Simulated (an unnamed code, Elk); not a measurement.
# Bi2Se3: Fourier components of the all-electron density

```yaml
crystal:
  lattice:
    - [2.07150, 1.19598, 9.54533]
    - [-2.07150, 1.19598, 9.54533]
    - [0.00000, -2.39196, 9.54533]
  atoms:
    - { symbol: Bi, position: [0.40080, 0.40080, 0.40080] }
    - { symbol: Bi, position: [0.59920, 0.59920, 0.59920] }
    - { symbol: Se, position: [0.00000, 0.00000, 0.00000] }
    - { symbol: Se, position: [0.21170, 0.21170, 0.21170] }
    - { symbol: Se, position: [0.78830, 0.78830, 0.78830] }
```

Atoms are numbered in the order listed.

The cell is COD entry 9011965, as deposited and not checked against the literature; nothing was relaxed.

Spin–orbit coupling is left out, though it moves levels of the heavy atoms by tenths of an eV or more.

Method: DFT, PBE, all-electron APW+lo, Dirac cores, scalar-relativistic bands in Elk 11.2.3 with local patches.

The runs use a Γ-centred 6×6×6 k mesh, Fermi–Dirac smearing of 0.0136 eV, R·Kmax = 8 on the mean sphere radius, lmax = 10, no spin polarisation; the unnamed code's LAPW agrees with Elk's plain run of this crystal within 0.15 eV in the gap (where the two part, Elk's levels and gaps are left out).

|F| is in electrons for the cell listed above (5 atoms), for atoms at rest (no thermal factor, no anomalous dispersion); h k l refer to that cell's reciprocal vectors, one member of each set of equal d and |F|.

Question: List the first reflections with d and |F|.

Answer: 
```json
{"h k l": "1 1 1", "count": "2", "d (Å)": "9.5453", "sin θ/λ (1/Å)": "0.052", "F modulus (e)": "37.34"}
{"h k l": "2 2 2", "count": "2", "d (Å)": "4.7727", "sin θ/λ (1/Å)": "0.105", "F modulus (e)": "105.33"}
{"h k l": "0 0 1", "count": "6", "d (Å)": "3.5601", "sin θ/λ (1/Å)": "0.140", "F modulus (e)": "77.94"}
{"h k l": "1 0 1", "count": "6", "d (Å)": "3.4803", "sin θ/λ (1/Å)": "0.144", "F modulus (e)": "24.74"}
{"h k l": "1 1 2", "count": "6", "d (Å)": "3.2076", "sin θ/λ (1/Å)": "0.156", "F modulus (e)": "55.37"}
{"h k l": "3 3 3", "count": "2", "d (Å)": "3.1818", "sin θ/λ (1/Å)": "0.157", "F modulus (e)": "38.19"}
{"h k l": "2 2 1", "count": "6", "d (Å)": "3.0406", "sin θ/λ (1/Å)": "0.164", "F modulus (e)": "228.18"}
{"h k l": "3 2 2", "count": "6", "d (Å)": "2.6974", "sin θ/λ (1/Å)": "0.185", "F modulus (e)": "21.55"}
{"h k l": "3 3 2", "count": "6", "d (Å)": "2.5341", "sin θ/λ (1/Å)": "0.197", "F modulus (e)": "46.53"}
{"h k l": "4 4 4", "count": "2", "d (Å)": "2.3863", "sin θ/λ (1/Å)": "0.210", "F modulus (e)": "25.95"}
{"h k l": "3 4 3", "count": "6", "d (Å)": "2.2381", "sin θ/λ (1/Å)": "0.223", "F modulus (e)": "200.94"}
{"h k l": "4 3 4", "count": "6", "d (Å)": "2.1071", "sin θ/λ (1/Å)": "0.237", "F modulus (e)": "111.69"}
{"h k l": "1 -1 0", "count": "6", "d (Å)": "2.0715", "sin θ/λ (1/Å)": "0.241", "F modulus (e)": "209.56"}
{"h k l": "1 0 2", "count": "12", "d (Å)": "2.0244", "sin θ/λ (1/Å)": "0.247", "F modulus (e)": "31.08"}
{"h k l": "5 5 5", "count": "2", "d (Å)": "1.9091", "sin θ/λ (1/Å)": "0.262", "F modulus (e)": "176.75"}
{"h k l": "2 3 1", "count": "12", "d (Å)": "1.9002", "sin θ/λ (1/Å)": "0.263", "F modulus (e)": "89.42"}
{"h k l": "4 4 5", "count": "6", "d (Å)": "1.8772", "sin θ/λ (1/Å)": "0.266", "F modulus (e)": "56.98"}
{"h k l": "1 -1 1", "count": "6", "d (Å)": "1.7905", "sin θ/λ (1/Å)": "0.279", "F modulus (e)": "68.48"}
{"h k l": "0 0 2", "count": "6", "d (Å)": "1.7801", "sin θ/λ (1/Å)": "0.281", "F modulus (e)": "22.22"}
{"h k l": "4 5 5", "count": "6", "d (Å)": "1.7770", "sin θ/λ (1/Å)": "0.281", "F modulus (e)": "27.52"}
```

Question: What is F(000)?

Answer: The number of electrons in the cell, 268.

Wall time of the runs with 5 atoms in the input: unnamed code, 2.4 min. They ran on 2 threads of Arm Neoverse V1. The times give a sense of scale. The hosts were shared, and the unnamed code was a development build.
